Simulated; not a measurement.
# CuI (P6_3mc): equation of state

How stiff is CuI in PBEsol, and what volume does it want? The cell is scaled to several volumes.

Everything below comes from runs of the program. Logs are shortened: lines on timing, memory, paths and dates and some standing lists are left out, and cuts for length are marked.

### Step 1. The crystal as given

The structure is hexagonal, space group P6_3mc (No. 186). Conventional cell: a = 4.310 Å, b = 4.310 Å, c = 7.090 Å, α = 90.00°, β = 90.00°, γ = 120.00°. Around I (site symmetry 3m) lie 4 Cu at 2.62 to 2.73 Å. Around Cu (site symmetry 3m) lie 4 I at 2.62 to 2.73 Å.

Measurements of this composition are mostly on another form, of space group No. 216.

### Step 2. Equation of state, PBEsol

Potentials or basis: all-electron LAPW, scalar-relativistic.

No new run: the results of the series are fitted here.

What came out:

| Property | Result |
| --- | --- |
| Equilibrium volume | 26.30 Å³/atom (rough: see the caveat) |
| Bulk modulus at fixed shape and positions | 49 GPa (rough) |

Energy against volume, from the lowest point:
| volume (Å³/atom) | energy (meV/atom) |
| --- | --- |
| 26.804 | 0.00 |
| 27.374 | 4.76 |
| 27.945 | 12.44 |
| 28.515 | 22.66 |
| 29.085 | 35.10 |
| 29.655 | 49.47 |
| 30.226 | 65.49 |

Caveat: the minimum lies near or beyond the end of the volumes run; the cell was scaled at fixed shape and fractional positions, which overstates the stiffness of a crystal with free parameters, most of all of layers and chains; the run has no spin polarisation.

The PBEsol equation of state behind this (4 atoms in its input) took 5.6 min of wall time on 2 threads of Arm Neoverse V1. The host was shared, so the time is rough. The program was a development build.
